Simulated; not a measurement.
A plane-wave DFT run (scalar-relativistic PAW potentials unless the input names others): input and command.

```yaml
crystal:
  lattice:
    - [-3.1799996605, 0.0, 0.0]
    - [-1.5899998302, -2.75396049, 0.0]
    - [-1.5899998302, 0.0, 10.332]
  atoms:
    - { symbol: Ga, position: [-0.1197916667, 0.3333333333, 0.90625] }
    - { symbol: Ga, position: [0.1302083333, 0.3333333333, 0.40625] }
    - { symbol: Ga, position: [0.5885416667, 0.6666666667, 0.15625] }
    - { symbol: Ga, position: [0.3385416667, 0.6666666667, 0.65625] }
    - { symbol: "N", position: [0.2864583333, 0.3333333333, 0.09375] }
    - { symbol: "N", position: [0.0364583333, 0.3333333333, 0.59375] }
    - { symbol: "N", position: [0.4947916667, 0.6666666667, 0.34375] }
    - { symbol: "N", position: [0.2447916667, 0.6666666667, 0.84375] }
basis:
  ecutwfc: 420
kpoints:
  mp_grid: { grid: [10, 10, 3] }
hamiltonian:
  xc: lda
scf:
  occupations: { method: gaussian, width: 0.05 }
  algorithm: density_mixing
  mixing: { algorithm: broyden, beta: 0.5, ndim: 2 }
output:
  forces: true
  eigenvalues: true
  stress: true
```

```bash
dft run input.yaml --threads 2 --pin off --max-ram 5120MiB --backend cpu --events-out ev --progress --plain --runs-dir out
```

Abridged log:
```
Warning: crystal.symmetry: narrowed to the stabiliser of the k-point mesh — unitary ops 2 → 1; excluded 1 operation that carries a point of the 10×10×3 mesh (shift [0, 0, 0]) off the mesh (the run samples exactly the mesh kpoints.mp_grid names, as under crystal.symmetry.detect: false, and its converged state has the mesh's symmetry, not the crystal's; ε∞, the Born charges and the force constants of a linear response (`dielectric:` by the response, `phonons.method: dfpt`) are averaged over those of the crystal's operations that the state keeps within a tolerance, where `mesh_tensors`, `unaverag ...
Basis set: ecut = 420 eV, 1795 PW (Γ)
Bands: 44, of which v1, the nominal top of the filled ones, is band 36 counted from 1 (35 counted from 0)
Symmetry: 1 space group operations
k-points: 152 of 300 (time reversal used)
SCF iter   1: F=—  HF=-16327.002800 eV  |F-HF|=—  |Δ(HF+E_count)|=         —  Δρ=1.31e-2  dr2=1.65e-1  ethr=1.77e-3  ⟨swp⟩=6.0  Hψ=24289  notcnv=0  defer=35
SCF iter   2: F=—  HF=-16326.958672 eV  |F-HF|=—  |Δ(HF+E_count)|=   4.41e-2  Δρ=3.77e-3  dr2=8.80e-3  ethr=2.29e-4  ⟨swp⟩=2.0  Hψ=9574  notcnv=0  defer=489  κ⁻¹=1.0e0(r=1)
SCF iter   3: F=—  HF=-16326.956392 eV  |F-HF|=—  |Δ(HF+E_count)|=   2.28e-3  Δρ=1.79e-3  dr2=2.06e-3  ethr=1.22e-5  ⟨swp⟩=2.0  Hψ=7082  notcnv=0  defer=337  κ⁻¹=1.7e-2(r=2)
automatic band count: iteration 3 solves 43 bands in place of 44: the levels show a gap, and the empty bands left out lie too high to hold charge; the band table lists the bands solved (type scf.n_extra_bands for more)
SCF iter   4: F=—  HF=-16326.955768 eV  |F-HF|=—  |Δ(HF+E_count)|=   6.24e-4  Δρ=4.89e-4  dr2=1.70e-4  ethr=2.87e-6  ⟨swp⟩=2.0  Hψ=7029  notcnv=0  defer=337  κ⁻¹=1.3e-1(r=2)
SCF iter   5: F=—  HF=-16326.955724 eV  |F-HF|=—  |Δ(HF+E_count)|=   4.43e-5  Δρ=1.72e-4  dr2=2.29e-5  ethr=2.36e-7  ⟨swp⟩=2.0  Hψ=7791  notcnv=0  defer=337  κ⁻¹=2.6e-2(r=2)
SCF iter   6: F=—  HF=-16326.955724 eV  |F-HF|=—  |Δ(HF+E_count)|=   5.81e-7  Δρ=9.46e-5  dr2=5.87e-6  ethr=3.19e-8  ⟨swp⟩=1.6  Hψ=7878  notcnv=0  defer=337  κ⁻¹=4.8e-2(r=2)
SCF iter   7: F=—  HF=-16326.955723 eV  |F-HF|=—  |Δ(HF+E_count)|=   8.47e-7  Δρ=3.54e-5  dr2=7.73e-7  ethr=8.15e-9  ⟨swp⟩=2.6  Hψ=11739  notcnv=0  defer=337  κ⁻¹=1.6e-1(r=2)
SCF iter   8: F=—  HF=-16326.955723 eV  |F-HF|=—  |Δ(HF+E_count)|=   1.24e-7  Δρ=1.56e-5  dr2=1.48e-7  ethr=1.07e-9  ⟨swp⟩=2.0  Hψ=9325  notcnv=0  defer=337  κ⁻¹=7.6e-2(r=2)
SCF iter   9: F=-16326.955723 eV  HF=-16326.955723 eV  |F-HF|=9.28e-9  |Δ(HF+E_count)|=   2.21e-8  Δρ=8.57e-6  dr2=3.94e-8  ethr=1.39e-10  ⟨swp⟩=8.8  Hψ=26587  notcnv=0
SCF 1 converged in 9 iterations: F = -16326.955723 eV  dr2 = 3.94e-8
SCF converged after 9 iterations
Stability not checked: this state was not tested for a lower state beside it, because the mixer in use, unlike msr1, does not test its closes by its own steps (another_mixer; see scf.mixing.algorithm and scf.lower_state_search)
Free energy (F): -16326.955723 eV
Harris-Foulkes:  -16326.955723 eV  (|F-HF|=9.28e-9)
Internal energy: -16326.955723 eV  (E = F + TS)
E sigma→0 (E₀):  -16326.955723 eV
Fermi energy:    10.390001 eV
--- Forces (eV/Å), atoms counted from 1 ---
  atom   1  Ga     0.00000479     0.32813397     0.06135214
  atom   2  Ga     0.00000771    -0.00718097    -0.38183121
  atom   3  Ga     0.00000263    -0.52140108     0.29809736
  atom   4  Ga     0.00000811    -0.08359869    -0.43083145
  atom   5  N      0.00002932     0.77386190    -0.21407223
  atom   6  N     -0.00001626    -0.03183799     0.31184456
  atom   7  N     -0.00000512     0.06885734     0.42315922
  atom   8  N     -0.00003175    -0.52680872    -0.06773404
--- Stress (GPa, compression-positive) ---
      -12.166675       0.000057      -0.000316
        0.000057      -4.684322       2.155553
       -0.000316       2.155553       0.028898
  P = ⅓ Tr σ = -5.6074 GPa (-56.074 kbar)
```

Apart from outputs and empty bands, the input differs from a reference run on usual settings in scf.algorithm: not typed → "density_mixing"; scf.mixing.algorithm: not typed → "broyden"; scf.mixing.beta: not typed → 0.5; scf.mixing.ndim: not typed → 2. The reference, at the same geometry (not necessarily relaxed), gave pressure -5.61 GPa, largest force 0.803 eV/Å, gap on the mesh 1.17 eV. This run converged in 9 SCF iterations (reference: 8) with an energy at zero smearing within 0.01 meV/atom of the reference's, pressure -5.61 GPa, largest force 0.803 eV/Å, gap on the mesh 1.17 eV.

Time: 28 s on 2 threads of Arm Neoverse V1, with other jobs on the host, peak memory 0.7 GiB.